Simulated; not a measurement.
NbMoW: the effect of functional

Crystal: NbMoW.

```xyz
3
Lattice="0.0000 2.2732 6.8082 1.6043 0.0000 6.8082 1.6043 2.2732 0.0000" Properties=species:S:1:pos:R:3 pbc="T T T"
W     1.6043    2.2732    9.0286
Mo    1.6043    2.2732    0.0443
Nb    1.6043    2.2732    4.5435
```

The cell comes from a database or a generator and needn't be the stable form of this composition.

Alike in all runs:

```yaml
Program: an electronic-structure code
Task: band structure
Potentials_or_basis: all-electron LAPW, scalar-relativistic
Cutoff: 253 eV (chosen from the basis error)
Basis_error_allowed: 0.002 eV/atom
k_mesh: 10 × 10 × 10
Occupations: fermi-dirac, width 0.05 eV
Spin: no spin polarisation
```

```tsv
functional	pressure (GPa)	largest force (eV/Å)
PBEsol	-7.1	0.17
LDA	?	?
r2SCAN	-2.3	0.16
```

What does the run with functional LDA give?

Pressure -11.7 GPa; largest force 0.14 eV/Å.

Timing: 3 timed runs behind this (inputs of 3 atoms) took 2.1 to 2.2 min of wall time each, on 2 threads of Arm Neoverse V2. The hosts were shared, so the times are rough. The program was a development build.
